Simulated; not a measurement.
# Ti₂C: competing structures

Method: DFT PBE, scalar-relativistic, plane waves, PAW. All cells share a 420 eV cutoff and Γ-centred k meshes spaced at most about 0.3 Å⁻¹ (about 0.25 or finer for metals, 2π included). No spin polarisation.

Formation energies are uncorrected and refer to the elements' standard structures at the same level.

These are static total energies at zero pressure. Larger cells and other orderings weren't all tried, so the list isn't exhaustive. For metals, differences of a few meV/atom aren't resolved. The reference form of C is held partly by dispersion forces, which this level lacks.

Invented guesses and database cells were relaxed alike, and ends that match in structure were merged. ΔE counts from the first row. Coordination counts C atoms around Ti (those within 1.25 times the shortest such distance or 1.15 times the sum of covalent radii; a slash parts the counts of unlike sites). The ends were matched against large subsets of the Crystallography Open Database and the Materials Project, so a missing match doesn't prove that a structure is unreported.

| # | reached from | type and space group | atoms | Å³/atom | coordination | ΔE (meV/atom) | gap on mesh (eV) | in databases | checks |
| --- | --- | --- | --- | --- | --- | --- | --- | --- | --- |
| 1 | a Materials Project cell | Fd-3m (No. 227) | 12 | 13.4 | Ti 3 | 0 | 0.00 | Materials Project | - |
| 2 | a Materials Project cell | anti-cadmium chloride, R-3m (No. 166) | 3 | 13.3 | Ti 3 | 12 | 0.00 | Materials Project | - |
| 3 | Sb2Ru type (Pnnm), changed on relaxing | anti-rutile, P4_2/mnm (No. 136) | 6 | 13.2 | Ti 3 | 18 | 0.00 | no match | - |
| 4 | HgI2 type (Cmc2_1), changed on relaxing | P6_3mc (No. 186) | 6 | 13.3 | Ti 3 | 41 | 0.00 | no match | - |
| 5 | a relaxed cell, shaken at random and relaxed again | Pmmn (No. 59) | 6 | 13.3 | Ti 2/4 | 44 | 0.00 | no match | no imaginary mode on a 2×2×1 q mesh |
| 6 | a cell proposed by chemical analogy | anti-cadmium iodide, P-3m1 (No. 164) | 3 | 13.4 | Ti 3 | 53 | 0.00 | no match | - |
| 7 | a cell proposed by chemical analogy | anti-anatase, I4_1/amd (No. 141) | 6 | 13.4 | Ti 3 | 56 | 0.00 | no match | - |
| 8 | ordered vacancies on the anion sites of rock salt | P4/mmm (No. 123) | 3 | 13.1 | Ti 2/4 | 151 | 0.00 | no match | - |
| 9 | Cu2Sb type (P4/nmm) | P4/nmm (No. 129) | 6 | 11.6 | Ti 4/5 | 405 | 0.00 | no match | - |
| 10 | Cu2O type (Pn-3m) | cuprite, Pn-3m (No. 224) | 6 | 15.8 | Ti 2 | 875 | 0.00 | no match | - |
| 11 | random cell | F-43m (No. 216) | 3 | 13.5 | Ti 4/6 | 2126 | 0.00 | no match | - |

The lowest: Space group Fd-3m (No. 227), cubic, a = 8.634 Å. Ti has 3 C at 2.11 Å and 12 Ti at 2.90–3.21 Å; C has 6 Ti at 2.11 Å. Its energy over the elements is −0.66 eV/atom. It lies below the elements, which doesn't yet make it stable against other compounds or structures. Materials Project cells can be hypothetical, and an observed structure of this formula, if there is one, may be missing.

```cif
data_structure
_symmetry_space_group_name_H-M 'Fd-3m:1'
_symmetry_Int_Tables_number 227
_cell_length_a 8.6344
_cell_length_b 8.6344
_cell_length_c 8.6344
_cell_angle_alpha 90.000
_cell_angle_beta 90.000
_cell_angle_gamma 90.000
_cell_volume 643.72
loop_
_atom_site_label
_atom_site_type_symbol
_atom_site_symmetry_multiplicity
_atom_site_Wyckoff_symbol
_atom_site_fract_x
_atom_site_fract_y
_atom_site_fract_z
_atom_site_occupancy
Ti1 Ti 32 e 0.38126 0.11874 0.11874 1
C1 C 16 d 0.12500 0.62500 0.12500 1
```

The second: Space group R-3m (No. 166), trigonal, a = 3.084 Å, c = 14.483 Å. Ti is surrounded by 3 C at 2.11 Å, 3 Ti at 2.89 Å and 9 Ti at 3.08–3.11 Å; C has 6 Ti at 2.11 Å. Counting C atoms around Ti, the first and the second both have Ti 3. Shaken at random and relaxed again, row 11 falls into row 5, 2.08 eV/atom lower, so it is a saddle point or a shallow minimum. Cells without such a test can be saddle points.

```xyz
3
Lattice="1.5419 0.8902 4.8275 -1.5419 0.8902 4.8275 0.0000 -1.7804 4.8275" Properties=species:S:1:pos:R:3 pbc="T T T"
Ti    0.0000    0.0000   10.7939
Ti    0.0000    0.0000    3.6887
C     0.0000    0.0000    0.0000
```

Some types were kept out of the candidates beforehand, so the set may lack a known form.

The low-energy structures keep carbon in octahedral titanium cages, where Ti d–C p bonding is strong, while the empty octahedra leave room for Ti–Ti metallic bonding. The cubic ground state and the R-3m form 12 meV/atom above it are two vacancy orderings of the rock-salt carbide, with the same Ti–C distance. In both, each Ti has its three carbons on one side and can move towards them, away from the vacancies. In the P4/mmm ordering, symmetry holds Ti midway between opposite carbons, which probably contributes to its cost of 151 meV/atom.

Coordination number alone doesn't set the order: Pmmn, with Ti 2/4, lies below two structures with uniform threefold Ti. Nor does density, since the most compact cell, P4/nmm, is strongly disfavoured. The open cuprite network, with tetrahedral carbon, is worse still.

The close spacing of the best orderings fits the known tendency of substoichiometric titanium carbide to disorder its vacancies on heating, though an ordering temperature would require the configurational entropy.
